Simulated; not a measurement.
Input file:

```yaml
crystal:
  lattice:
    - [6.3058975141, 0.0, 0.0]
    - [-3.1529487571, 5.4610674409, 0.0]
    - [0.0, 0.0, 23.6160324035]
  atoms:
    - { symbol: S, position: [0.6666666667, 0.3333333333, 0.3387529227] }
    - { symbol: S, position: [0.6666666667, 0.8333333333, 0.3387529227] }
    - { symbol: S, position: [0.1666666667, 0.3333333333, 0.3387529227] }
    - { symbol: S, position: [0.1666666667, 0.8333333333, 0.3387529227] }
    - { symbol: Mo, position: [0.3333333333, 0.1666666667, 0.4051484239] }
    - { symbol: Mo, position: [0.3333333333, 0.6666666667, 0.4051484239] }
    - { symbol: Mo, position: [0.8333333333, 0.1666666667, 0.4051484239] }
    - { symbol: Mo, position: [0.8333333333, 0.6666666667, 0.4051484239] }
    - { symbol: S, position: [0.6666666667, 0.3333333333, 0.4715431844] }
    - { symbol: S, position: [0.6666666667, 0.8333333333, 0.4715431844] }
    - { symbol: S, position: [0.1666666667, 0.3333333333, 0.4715431844] }
    - { symbol: S, position: [0.1666666667, 0.8333333333, 0.4715431844] }
    - { symbol: Cl, position: [0.0, 0.0, 0.5486094743] }
    - { symbol: C, position: [0.0195212491, -0.0026800957, 0.6236898252] }
    - { symbol: Cl, position: [-0.2204585691, 0.0303768318, 0.6539955086] }
    - { symbol: H, position: [0.002101306, -0.1786929947, 0.6376549144] }
    - { symbol: H, position: [0.1988360141, 0.1509962586, 0.6376549144] }
basis:
  ecutwfc: 420
kpoints:
  mp_grid: { grid: [3, 3, 1] }
hamiltonian:
  xc: pbe
  dispersion: d3bj
scf:
  occupations: { method: gaussian, width: 0.05 }
output:
  forces: true
  eigenvalues: true
  write_density: true
  write_potential: true
  elf: true
  volumetric_format: npy
relax:
  adjacent_minimum: "off"
  f_tol: 0.04
  max_steps: 100
  constraints: [{ sites: [0, 1, 2, 3] }]
efield:
  axis: 3
  dipole_correction: true
  ramp_width: 0.04
```

Launched with
```bash
dft run input.yaml --threads 4 --pin off --max-ram 10240MiB --backend cpu --events-out ev --progress --plain --runs-dir out
```

All numbers below come from DFT PBE+D3(BJ), scalar-relativistic, plane waves, PAW.

From the run's log, abridged (iterations and final results):

```
SCF iter   1: F=—  HF=-29496.641351 eV  |F-HF|=—  |Δ(HF+E_count)|=         —  Δρ=3.28e-3  dr2=1.24e-1  ethr=1.77e-3  p=0.088 e·Å  D=1.95e-2 V/Å  ΔV_dip=-0.46 eV  dr2_dipole=1.53e-2  V_vac-E_F(+/−)=4.77/5.23 eV  ⟨swp⟩=8.0  Hψ=1843  notcnv=0
efield: sawtooth ramp at fractional position 0.9764 (placed from the atoms, in the widest stretch of the axis that holds none; the zero of the levels goes with the place), width 0.0400; the density the first Hamiltonian is built on has a dipole p = 0.088 e·Å; the dipole correction subtracts the counter field D = 1.95e-2 V/Å, which shifts the + side's vacuum level by -0.46 eV against the − side's; the planar-averaged density in the ramp window peaks in size at 3.2e-5 e/Å³
SCF iter   2: F=—  HF=-29496.637438 eV  |F-HF|=—  |Δ(HF+E_count)|=   3.91e-3  Δρ=2.26e-3  dr2=5.29e-2  ethr=1.00e-4  p=0.164 e·Å  D=3.66e-2 V/Å  ΔV_dip=-0.86 eV  dr2_dipole=2.76e-5  V_vac-E_F(+/−)=4.25/5.12 eV  ⟨swp⟩=2.0  Hψ=668  notcnv=0  defer=47
SCF iter   3: F=—  HF=-29496.645603 eV  |F-HF|=—  |Δ(HF+E_count)|=   8.16e-3  Δρ=1.87e-3  dr2=6.94e-2  ethr=4.26e-5  p=0.170 e·Å  D=3.78e-2 V/Å  ΔV_dip=-0.89 eV  dr2_dipole=2.76e-3  V_vac-E_F(+/−)=4.21/5.11 eV  ⟨swp⟩=2.2  Hψ=553  notcnv=0  defer=47
SCF iter   4: F=—  HF=-29496.640986 eV  |F-HF|=—  |Δ(HF+E_count)|=   4.62e-3  Δρ=6.65e-4  dr2=5.34e-3  ethr=4.26e-5  p=0.192 e·Å  D=4.28e-2 V/Å  ΔV_dip=-1.01 eV  dr2_dipole=7.00e-7  V_vac-E_F(+/−)=4.06/5.07 eV  ⟨swp⟩=2.0  Hψ=519  notcnv=0  defer=47
SCF iter   5: F=—  HF=-29496.640975 eV  |F-HF|=—  |Δ(HF+E_count)|=   1.08e-5  Δρ=2.99e-4  dr2=1.22e-3  ethr=4.31e-6  p=0.197 e·Å  D=4.37e-2 V/Å  ΔV_dip=-1.03 eV  dr2_dipole=8.41e-6  V_vac-E_F(+/−)=4.01/5.04 eV  ⟨swp⟩=2.0  Hψ=610  notcnv=0  defer=52
SCF iter   6: F=—  HF=-29496.640978 eV  |F-HF|=—  |Δ(HF+E_count)|=   2.67e-6  Δρ=1.12e-4  dr2=1.05e-4  ethr=9.86e-7  p=0.196 e·Å  D=4.37e-2 V/Å  ΔV_dip=-1.03 eV  dr2_dipole=6.94e-7  V_vac-E_F(+/−)=4.00/5.04 eV  ⟨swp⟩=2.0  Hψ=523  notcnv=0  defer=52
SCF iter   7: F=—  HF=-29496.641017 eV  |F-HF|=—  |Δ(HF+E_count)|=   3.92e-5  Δρ=5.14e-5  dr2=1.11e-4  ethr=8.45e-8  p=0.197 e·Å  D=4.39e-2 V/Å  ΔV_dip=-1.04 eV  dr2_dipole=2.23e-5  V_vac-E_F(+/−)=4.00/5.04 eV  ⟨swp⟩=2.0  Hψ=531  notcnv=0  defer=52
SCF iter   8: F=-29496.641009 eV  HF=-29496.641009 eV  |F-HF|=1.17e-7  |Δ(HF+E_count)|=   7.35e-6  Δρ=1.91e-5  dr2=3.95e-6  ethr=3.23e-8  p=0.196 e·Å  D=4.37e-2 V/Å  ΔV_dip=-1.03 eV  dr2_dipole=9.16e-8  V_vac-E_F(+/−)=4.00/5.03 eV  ⟨swp⟩=19.8  Hψ=4120  notcnv=0
SCF 1 converged in 8 iterations: F = -29496.641009 eV  dr2 = 3.95e-6
relax step   1: F+E_penalty+E_count = -29496.64100932 eV  Δ(F+E_penalty+E_count) = +0.000e0 eV  max|allowed force component| = 3.504e0 eV/Å  Δτ_max = 0.0000 Å  (8 SCF iters, dr2 threshold 4.00e-5 eV, accepted)
Initial density: handed on by an earlier stage of this run
Initial wavefunctions: those handed on with the density
SCF iter   1: F=—  HF=-29497.472291 eV  |F-HF|=—  |Δ(HF+E_count)|=         —  Δρ=1.03e-2  dr2=3.75e-1  ethr=3.02e-4  p=0.196 e·Å  D=4.37e-2 V/Å  ΔV_dip=-1.03 eV  dr2_dipole=3.26e-3  V_vac-E_F(+/−)=4.06/5.09 eV  ⟨swp⟩=1.0  Hψ=1663  notcnv=0  defer=39
efield: sawtooth ramp at fractional position 0.9764 (handed on by an earlier solve), width 0.0400; the density the first Hamiltonian is built on has a dipole p = 0.196 e·Å; the dipole correction subtracts the counter field D = 4.37e-2 V/Å, which shifts the + side's vacuum level by -1.03 eV against the − side's; the planar-averaged density in the ramp window peaks in size at 1.7e-6 e/Å³
SCF iter   2: F=—  HF=-29497.406397 eV  |F-HF|=—  |Δ(HF+E_count)|=   6.59e-2  Δρ=5.02e-3  dr2=9.25e-2  ethr=3.02e-4  p=0.161 e·Å  D=3.57e-2 V/Å  ΔV_dip=-0.84 eV  dr2_dipole=4.04e-6  V_vac-E_F(+/−)=4.22/5.06 eV  ⟨swp⟩=2.0  Hψ=616  notcnv=0  defer=39
SCF iter   3: F=—  HF=-29497.433021 eV  |F-HF|=—  |Δ(HF+E_count)|=   2.66e-2  Δρ=3.97e-3  dr2=3.41e-1  ethr=7.46e-5  p=0.172 e·Å  D=3.82e-2 V/Å  ΔV_dip=-0.90 eV  dr2_dipole=7.15e-4  V_vac-E_F(+/−)=4.20/5.10 eV  ⟨swp⟩=3.0  Hψ=745  notcnv=0  defer=45
SCF iter   4: F=—  HF=-29497.396336 eV  |F-HF|=—  |Δ(HF+E_count)|=   3.67e-2  Δρ=5.73e-4  dr2=5.01e-3  ethr=7.46e-5  p=0.169 e·Å  D=3.77e-2 V/Å  ΔV_dip=-0.89 eV  dr2_dipole=1.28e-4  V_vac-E_F(+/−)=4.19/5.08 eV  ⟨swp⟩=2.8  Hψ=576  notcnv=0  defer=46
SCF iter   5: F=—  HF=-29497.396377 eV  |F-HF|=—  |Δ(HF+E_count)|=   4.08e-5  Δρ=2.65e-4  dr2=3.85e-3  ethr=4.04e-6  p=0.162 e·Å  D=3.61e-2 V/Å  ΔV_dip=-0.85 eV  dr2_dipole=8.37e-4  V_vac-E_F(+/−)=4.20/5.05 eV  ⟨swp⟩=2.6  Hψ=626  notcnv=0  defer=46
SCF iter   6: F=—  HF=-29497.395984 eV  |F-HF|=—  |Δ(HF+E_count)|=   3.93e-4  Δρ=7.16e-5  dr2=5.78e-5  ethr=3.10e-6  p=0.170 e·Å  D=3.78e-2 V/Å  ΔV_dip=-0.89 eV  dr2_dipole=1.61e-6  V_vac-E_F(+/−)=4.18/5.07 eV  ⟨swp⟩=2.0  Hψ=471  notcnv=0  defer=46
SCF iter   7: F=-29497.395992 eV  HF=-29497.395995 eV  |F-HF|=2.36e-6  |Δ(HF+E_count)|=   1.06e-5  Δρ=2.96e-5  dr2=9.70e-6  ethr=4.66e-8  p=0.171 e·Å  D=3.80e-2 V/Å  ΔV_dip=-0.90 eV  dr2_dipole=3.84e-9  V_vac-E_F(+/−)=4.17/5.07 eV  ⟨swp⟩=21.0  Hψ=4442  notcnv=0
SCF 2 converged in 7 iterations: F = -29497.395992 eV  dr2 = 9.70e-6
  Residual-converged pass: ⟨swp⟩=1.0  Hψ=415  notcnv=0  max |occ|·‖R‖ = 6.8e-9 eV (tolerance 1.0e-8 eV) dr2=9.70e-6  dr2_onsite=1.64e-7  max |Δocc| = 2.3e-136
relax step   2: F+E_penalty+E_count = -29497.39599234 eV  Δ(F+E_penalty+E_count) = -7.550e-1 eV  max|allowed force component| = 1.154e0 eV/Å  Δτ_max = 0.1943 Å  (7 SCF iters, dr2 threshold 1.00e-4 eV, accepted)
SCF iter   1: F=—  HF=-29497.791691 eV  |F-HF|=—  |Δ(HF+E_count)|=         —  Δρ=1.11e-2  dr2=4.20e-1  ethr=3.34e-4  p=0.171 e·Å  D=3.80e-2 V/Å  ΔV_dip=-0.90 eV  dr2_dipole=4.12e-3  V_vac-E_F(+/−)=4.17/5.06 eV  ⟨swp⟩=1.8  Hψ=1459  notcnv=0  defer=27
efield: sawtooth ramp at fractional position 0.9764 (handed on by an earlier solve), width 0.0400; the density the first Hamiltonian is built on has a dipole p = 0.171 e·Å; the dipole correction subtracts the counter field D = 3.80e-2 V/Å, which shifts the + side's vacuum level by -0.90 eV against the − side's; the planar-averaged density in the ramp window peaks in size at 1.9e-6 e/Å³
SCF iter   2: F=—  HF=-29497.717776 eV  |F-HF|=—  |Δ(HF+E_count)|=   7.39e-2  Δρ=5.37e-3  dr2=1.10e-1  ethr=3.34e-4  p=0.129 e·Å  D=2.86e-2 V/Å  ΔV_dip=-0.68 eV  dr2_dipole=7.77e-4  V_vac-E_F(+/−)=4.38/5.05 eV  ⟨swp⟩=2.0  Hψ=613  notcnv=0  defer=27
SCF iter   3: F=—  HF=-29497.754269 eV  |F-HF|=—  |Δ(HF+E_count)|=   3.65e-2  Δρ=4.40e-3  dr2=4.54e-1  ethr=8.87e-5  p=0.167 e·Å  D=3.72e-2 V/Å  ΔV_dip=-0.88 eV  dr2_dipole=1.21e-2  V_vac-E_F(+/−)=4.22/5.10 eV  ⟨swp⟩=3.0  Hψ=768  notcnv=0  defer=44  recentre
SCF iter   4: F=—  HF=-29497.704698 eV  |F-HF|=—  |Δ(HF+E_count)|=   4.96e-2  Δρ=5.87e-4  dr2=2.26e-3  ethr=8.87e-5  p=0.139 e·Å  D=3.10e-2 V/Å  ΔV_dip=-0.73 eV  dr2_dipole=1.50e-5  V_vac-E_F(+/−)=4.33/5.06 eV  ⟨swp⟩=3.0  Hψ=554  notcnv=0  defer=44
   ...
SCF 35 converged in 9 iterations: F = -29498.410730 eV  dr2 = 7.20e-7
relax step  35: F+E_penalty+E_count = -29498.41072983 eV  Δ(F+E_penalty+E_count) = -2.914e-3 eV  max|allowed force component| = 2.912e-2 eV/Å  Δτ_max = 0.1948 Å  (9 SCF iters, dr2 threshold 1.74e-6 eV, accepted)
SCF iter   1: F=—  HF=-29498.410772 eV  |F-HF|=—  |Δ(HF+E_count)|=         —  Δρ=5.99e-6  dr2=7.17e-7  ethr=5.77e-10  p=0.008 e·Å  D=1.78e-3 V/Å  ΔV_dip=-0.04 eV  dr2_dipole=1.63e-9  V_vac-E_F(+/−)=4.99/5.03 eV  ⟨swp⟩=1.0  Hψ=950  notcnv=0
efield: sawtooth ramp at fractional position 0.9764 (handed on by an earlier solve), width 0.0400; the density the first Hamiltonian is built on has a dipole p = 0.008 e·Å; the dipole correction subtracts the counter field D = 1.78e-3 V/Å, which shifts the + side's vacuum level by -0.04 eV against the − side's; the planar-averaged density in the ramp window peaks in size at 8.7e-7 e/Å³
SCF iter   2: F=—  HF=-29498.410731 eV  |F-HF|=—  |Δ(HF+E_count)|=   4.16e-5  Δρ=8.35e-6  dr2=1.52e-6  ethr=5.77e-10  p=0.008 e·Å  D=1.77e-3 V/Å  ΔV_dip=-0.04 eV  dr2_dipole=6.69e-9  V_vac-E_F(+/−)=4.99/5.03 eV  ⟨swp⟩=2.0  Hψ=527  notcnv=0
SCF iter   3: F=-29498.410730 eV  HF=-29498.410730 eV  |F-HF|=9.12e-9  |Δ(HF+E_count)|=   1.53e-7  Δρ=1.49e-6  dr2=2.94e-8  ethr=8.06e-11  p=0.008 e·Å  D=1.78e-3 V/Å  ΔV_dip=-0.04 eV  dr2_dipole=3.47e-10  V_vac-E_F(+/−)=4.99/5.03 eV  ⟨swp⟩=8.6  Hψ=2898  notcnv=0
SCF 36 converged in 3 iterations: F = -29498.410730 eV  dr2 = 2.94e-8
relax step  36: F+E_penalty+E_count = -29498.41073038 eV  Δ(F+E_penalty+E_count) = -5.463e-7 eV  max|allowed force component| = 2.910e-2 eV/Å  Δτ_max = 0.0000 Å  (3 SCF iters, accepted)
SCF iter   1: F=—  HF=-29498.416128 eV  |F-HF|=—  |Δ(HF+E_count)|=         —  Δρ=2.76e-3  dr2=2.46e-2  ethr=1.76e-4  p=0.008 e·Å  D=1.78e-3 V/Å  ΔV_dip=-0.04 eV  dr2_dipole=5.87e-7  V_vac-E_F(+/−)=4.99/5.03 eV  ⟨swp⟩=4.0  Hψ=854  notcnv=0  defer=39
efield: sawtooth ramp at fractional position 0.9764 (handed on by an earlier solve), width 0.0400; the density the first Hamiltonian is built on has a dipole p = 0.008 e·Å; the dipole correction subtracts the counter field D = 1.78e-3 V/Å, which shifts the + side's vacuum level by -0.04 eV against the − side's; the planar-averaged density in the ramp window peaks in size at 8.5e-7 e/Å³
SCF iter   2: F=—  HF=-29498.412118 eV  |F-HF|=—  |Δ(HF+E_count)|=   4.01e-3  Δρ=1.34e-3  dr2=5.45e-3  ethr=1.99e-5  p=0.008 e·Å  D=1.74e-3 V/Å  ΔV_dip=-0.04 eV  dr2_dipole=2.03e-6  V_vac-E_F(+/−)=4.99/5.03 eV  ⟨swp⟩=2.0  Hψ=603  notcnv=0  defer=39
SCF iter   3: F=—  HF=-29498.411714 eV  |F-HF|=—  |Δ(HF+E_count)|=   4.04e-4  Δρ=2.83e-4  dr2=1.53e-3  ethr=4.39e-6  p=0.011 e·Å  D=2.42e-3 V/Å  ΔV_dip=-0.06 eV  dr2_dipole=3.92e-10  V_vac-E_F(+/−)=4.97/5.03 eV  ⟨swp⟩=2.0  Hψ=554  notcnv=0  defer=39
SCF iter   4: F=—  HF=-29498.411592 eV  |F-HF|=—  |Δ(HF+E_count)|=   1.22e-4  Δρ=1.58e-4  dr2=4.41e-4  ethr=1.23e-6  p=0.011 e·Å  D=2.39e-3 V/Å  ΔV_dip=-0.06 eV  dr2_dipole=1.30e-6  V_vac-E_F(+/−)=4.97/5.03 eV  ⟨swp⟩=2.0  Hψ=500  notcnv=0  defer=39
SCF iter   5: F=—  HF=-29498.411557 eV  |F-HF|=—  |Δ(HF+E_count)|=   3.51e-5  Δρ=4.69e-5  dr2=2.84e-5  ethr=3.56e-7  p=0.011 e·Å  D=2.56e-3 V/Å  ΔV_dip=-0.06 eV  dr2_dipole=4.99e-7  V_vac-E_F(+/−)=4.97/5.03 eV  ⟨swp⟩=2.0  Hψ=419  notcnv=0  defer=39
SCF iter   6: F=—  HF=-29498.411290 eV  |F-HF|=—  |Δ(HF+E_count)|=   2.67e-4  Δρ=1.93e-5  dr2=7.37e-6  ethr=2.29e-8  p=0.012 e·Å  D=2.69e-3 V/Å  ΔV_dip=-0.06 eV  dr2_dipole=1.74e-11  V_vac-E_F(+/−)=4.96/5.03 eV  ⟨swp⟩=2.0  Hψ=579  notcnv=0  defer=39
SCF iter   7: F=—  HF=-29498.411290 eV  |F-HF|=—  |Δ(HF+E_count)|=   6.02e-7  Δρ=6.51e-6  dr2=4.59e-7  ethr=5.95e-9  p=0.012 e·Å  D=2.72e-3 V/Å  ΔV_dip=-0.06 eV  dr2_dipole=2.97e-8  V_vac-E_F(+/−)=4.96/5.03 eV  ⟨swp⟩=2.0  Hψ=495  notcnv=0  defer=39
SCF iter   8: F=—  HF=-29498.411290 eV  |F-HF|=—  |Δ(HF+E_count)|=   2.63e-7  Δρ=2.94e-6  dr2=1.93e-7  ethr=8.06e-11  p=0.012 e·Å  D=2.77e-3 V/Å  ΔV_dip=-0.07 eV  dr2_dipole=1.17e-8  V_vac-E_F(+/−)=4.96/5.03 eV  ⟨swp⟩=18.8  Hψ=3291  notcnv=0
SCF iter   9: F=—  HF=-29498.411290 eV  |F-HF|=—  |Δ(HF+E_count)|=   3.04e-8  Δρ=2.56e-6  dr2=1.68e-7  ethr=8.06e-11  p=0.012 e·Å  D=2.76e-3 V/Å  ΔV_dip=-0.07 eV  dr2_dipole=1.24e-8  V_vac-E_F(+/−)=4.96/5.03 eV  ⟨swp⟩=10.0  Hψ=2630  notcnv=0
SCF iter  10: F=-29498.411290 eV  HF=-29498.411290 eV  |F-HF|=3.21e-8  |Δ(HF+E_count)|=   9.52e-9  Δρ=8.76e-7  dr2=3.11e-8  ethr=8.06e-11  p=0.012 e·Å  D=2.76e-3 V/Å  ΔV_dip=-0.07 eV  dr2_dipole=5.82e-9  V_vac-E_F(+/−)=4.96/5.03 eV  ⟨swp⟩=8.0  Hψ=2596  notcnv=0
SCF 37 converged in 10 iterations: F = -29498.411290 eV  dr2 = 3.11e-8
relax step  37: F+E_penalty+E_count = -29498.41128985 eV  Δ(F+E_penalty+E_count) = -5.595e-4 eV  max|allowed force component| = 1.794e-2 eV/Å  Δτ_max = 0.0564 Å  (10 SCF iters, accepted)
WARN: The output density's exchange-correlation potential varies sharply where the density is thin. Do not read a vacuum level from v_tot or v_xc, or from such a field of the output density. On a cell that repeats whose density bears no net charge and no dipole along the vacuum's axis use v_es (v_loc + v_h of the components); under efield.dipole_correction with no amplitude use v_es + v_field, which holds any external_charges[].barrier, or the levels of the report's work_function block, which leave it out; under a non-zero efield.amplitude the vacuum is tilted and has no level; on a cell that repeats and bears such a dipole with no correction it is tilted too, and efield.dipole_correction wi ...
SCF converged after 10 iterations
Free energy (F): -29498.411290 eV
Harris-Foulkes:  -29498.411290 eV  (|F-HF|=3.21e-8)
Internal energy: -29498.411290 eV  (E = F + TS)
E sigma→0 (E₀):  -29498.411290 eV
Fermi energy:    -0.048795 eV
Dipole field:    D = 0.002815 V/Å  (p = 0.012652 e·Å, saw-weighted, corrected)
Work function:   Φ+ = 4.9630 eV   Φ− = 5.0295 eV
Levels:          The Fermi level and band energies are counted from a zero that moves with the ramp; work functions are not
--- Per-component energies (eV) ---
  E_band       = -1939.356592
  E_kinetic    = 3062.883107
  E_local      = -87546.683168  (includes V_loc(G=0)·N_el)
  E_nonlocal   = 884.044367
  E_hartree    = 42109.782155
  E_xc         = -1792.939086
  E_vxc        = -1944.773429  (∫ρ·V_xc dr)
  E_paw        = -19024.799981  (= ΣΔE_a)
  E_vpaw       = -614.869804  (= ΣTr[D̂ρ^β])
  E_aug_tail   = -0.002413  (compensation charges beyond the density's cutoff)
  E_efield     = 0.000018  (sawtooth field / dipole correction)
  E_vefield    = 0.477688  (∫n·V_field dr)
  E_ewald      = 32813.678697
  E_disp       = -4.374985  (pairwise vdW)
  E_smearing   =  0.000000  (= −TS)
--- Forces (eV/Å), atoms counted from 1 ---
  atom   1  S      0.00190934     0.01421549     0.02074511
  atom   2  S      0.01239403    -0.00623576    -0.00877345
  atom   3  S     -0.00113400    -0.00909245    -0.01136878
  atom   4  S     -0.01062114    -0.00146172     0.00384902
  atom   5  Mo    -0.00346150    -0.00067351    -0.00015740
  atom   6  Mo    -0.00017513     0.00026519    -0.00138644
  atom   7  Mo     0.00247797    -0.00427398     0.00137945
  atom   8  Mo     0.00072471     0.00415906     0.00108955
  atom   9  S     -0.00068406    -0.00007347     0.00149515
  atom  10  S     -0.00412278    -0.00293587    -0.00085615
  atom  11  S      0.00207118     0.00477687    -0.00633183
  atom  12  S      0.00518780    -0.00342625    -0.00328540
  atom  13  Cl     0.00324965     0.00448913     0.00493723
  atom  14  C      0.01423811    -0.00850735    -0.01282229
  atom  15  Cl    -0.00388572     0.00248384     0.00085029
  atom  16  H     -0.01091026     0.00135722    -0.00735769
  atom  17  H     -0.00723749     0.00497226     0.01794447
--- Band table (eV; the first three rows and the last of 5) ---
  k-point 0: bands = ["-61.7723", "-61.7336", "-61.7308", "-61.7231", "-36.0969", "-36.0936", "-36.0924", "-35.9321", "-35.8530", "-35.8504", "-35.8425", "-35.7832", "-35.7805", "-35.7789", "-35.6865", "-35.6863", "-17.8004", "-15.8825", "-15.1174", "-13.8105", "-13.1685", "-13.1573", "-13.1480", "-13.0228", "-13.0160", "-13.0104", "-11.6535", "-7.3871", "-6.8161", "-6.7958", "-6.7891", "-6.7354", "-6.5204", "-6.2837", "-5.8176", "-5.8146", "-5.8110", "-5.0700", "-5.0496", "-5.0439", "-4.0984", "-4.0976", "-4.0952", "-3.5127", "-3.5123", "-3.1410", "-3.0845", "-2.9496", "-2.8984", "-2.8409", "-2.7713", "-2.5773", "-2.3893", "-2.3878", "-2.3560", "-1.8481", "-1.8446", "-1.8394", "-1.5822", "- ...
  k-point 1: bands = ["-61.7620", "-61.7418", "-61.7309", "-61.7253", "-36.0450", "-36.0420", "-35.9948", "-35.9116", "-35.8707", "-35.8508", "-35.8456", "-35.8346", "-35.8332", "-35.7905", "-35.7574", "-35.7101", "-17.7778", "-15.9339", "-14.7080", "-13.7532", "-13.6384", "-13.2480", "-13.1896", "-13.1710", "-13.0040", "-12.9929", "-11.6219", "-7.3468", "-6.5804", "-6.3235", "-6.3157", "-6.2898", "-6.2307", "-6.1563", "-5.9001", "-5.8945", "-5.1917", "-4.8588", "-4.8063", "-4.7876", "-4.2880", "-4.1989", "-4.1881", "-3.9121", "-3.7718", "-3.3292", "-3.3170", "-3.2349", "-3.1249", "-3.0921", "-2.9542", "-2.7553", "-2.7103", "-2.6507", "-2.5455", "-2.3773", "-2.2321", "-1.9881", "-1.9324", "- ...
  k-point 2: bands = ["-61.7622", "-61.7402", "-61.7333", "-61.7242", "-36.0462", "-36.0407", "-35.9948", "-35.9117", "-35.8698", "-35.8529", "-35.8440", "-35.8366", "-35.8313", "-35.7907", "-35.7576", "-35.7099", "-17.7820", "-15.9255", "-14.7080", "-13.7524", "-13.6396", "-13.2492", "-13.1802", "-13.1784", "-13.0010", "-12.9972", "-11.6171", "-7.3467", "-6.6302", "-6.3447", "-6.3196", "-6.2918", "-6.2309", "-6.1559", "-5.9015", "-5.8966", "-5.1879", "-4.8580", "-4.8010", "-4.7911", "-4.2891", "-4.2065", "-4.1866", "-3.9044", "-3.7715", "-3.3207", "-3.3073", "-3.1472", "-3.1007", "-3.0901", "-2.9541", "-2.7596", "-2.7225", "-2.6682", "-2.5791", "-2.3992", "-2.2310", "-1.9870", "-1.9201", "- ...
  k-point 4: bands = ["-61.7621", "-61.7412", "-61.7319", "-61.7248", "-36.0450", "-36.0421", "-35.9947", "-35.9116", "-35.8705", "-35.8514", "-35.8451", "-35.8355", "-35.8322", "-35.7904", "-35.7575", "-35.7102", "-17.7948", "-15.8907", "-14.7081", "-13.7529", "-13.6394", "-13.2489", "-13.1819", "-13.1771", "-13.0015", "-12.9970", "-11.6675", "-7.3484", "-6.6928", "-6.3242", "-6.3181", "-6.2500", "-6.2225", "-6.1549", "-5.9012", "-5.8982", "-5.1890", "-4.8637", "-4.8018", "-4.7865", "-4.2894", "-4.1955", "-4.1898", "-3.9018", "-3.7718", "-3.3178", "-3.3012", "-3.1488", "-3.0919", "-3.0372", "-2.9546", "-2.7750", "-2.7071", "-2.6463", "-2.5199", "-2.4092", "-2.2315", "-1.9859", "-1.9222", "- ...
--- Relaxed structure (37 steps of the walk, 37 accepted, 0 SCFs on fresh bases) ---
  F+E_penalty+E_count = -29498.41128985 eV   max|allowed force component| = 1.794e-2 eV/Å
  atoms:
    - { symbol: S, position: [0.66666666, 0.3333333333, 0.3387529227] }
    - { symbol: S, position: [0.6666666667, 0.8333333333, 0.3387529227] }
    - { symbol: S, position: [0.1666666667, 0.3333333333, 0.3387529227] }
    - { symbol: S, position: [0.16666666, 0.8333333333, 0.3387529227] }
    - { symbol: Mo, position: [0.33330307, 0.16653749, 0.40511462] }
    - { symbol: Mo, position: [0.33346464, 0.66678338, 0.40511582] }
    - { symbol: Mo, position: [0.83316232, 0.16632572, 0.40514094] }
    - { symbol: Mo, position: [0.83343122, 0.66695586, 0.40522229] }
    - { symbol: S, position: [0.66692246, 0.33341845, 0.47153514] }
    - { symbol: S, position: [0.66638246, 0.83323333, 0.47158352] }
    - { symbol: S, position: [0.16634184, 0.33332779, 0.47127273] }
    - { symbol: S, position: [0.16701165, 0.83334424, 0.47163666] }
    - { symbol: Cl, position: [-2.46065833e-5, 0.02155317, 0.61071983] }
    - { symbol: C, position: [0.31167274, 0.25936372, 0.61049231] }
    - { symbol: Cl, position: [0.34482077, 0.55671537, 0.61366031] }
    - { symbol: H, position: [0.40180565, 0.23656442, 0.64758049] }
    - { symbol: H, position: [0.39531896, 0.24644631, 0.57101099] }
```

The relaxation met its thresholds.

It took 6.3 min on 4 threads of Arm Neoverse V2, on a shared host, peak memory 1.8 GiB.